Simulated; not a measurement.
ThTe: levels along high-symmetry lines

```
Th Te
1.0
     3.82700    0.00000    0.00000
     0.00000    3.82700    0.00000
     0.00000    0.00000    3.82700
Th Te
1 1
Direct
  0.00000 0.00000 0.00000
  0.50000 0.50000 0.50000
```

Atom numbers follow the list: Th1, Te2.

The cell is COD entry 9008792, as deposited and not checked against the literature; nothing was relaxed.

Spin–orbit coupling is left out, though it moves levels of the heavy atoms by tenths of an eV or more.

Theory: DFT, PBE, all-electron LAPW, scalar-relativistic.

Sampling and basis: a Γ-centred 9×9×9 k mesh, Fermi–Dirac smearing of 0.05 eV, basis error target 0.5 meV/atom, no spin polarisation.

Points in fractions of the reciprocal vectors of this cell: Γ (0, 0, 0), X (0, 0.5, 0), M (0.5, 0.5, 0), R (0.5, 0.5, 0.5). The path joins them by straight lines in the order Γ–X–M–Γ–R–X–R–M; legs that retrace an earlier one aren't tabulated. Energies are in eV from the Fermi level.

Question: List the levels at R between -14 and 1 eV.

Answer: -11.19, -5.88 (×3).

Question: List the levels at M between -14 and 1 eV.

Answer: -12.04, -4.08 (×2), -1.86, -1.85, 0.89 (×2).

Question: List the levels at Γ between -14 and 1 eV.

Answer: -13.15, -2.10 (×2), -2.00 (×3).

Question: What is the band gap?

Answer: none: bands cross the Fermi level, a metal.

The run behind this (2 atoms in its input) took 10 s of wall time on one thread (processor not recorded). The program was a development build.
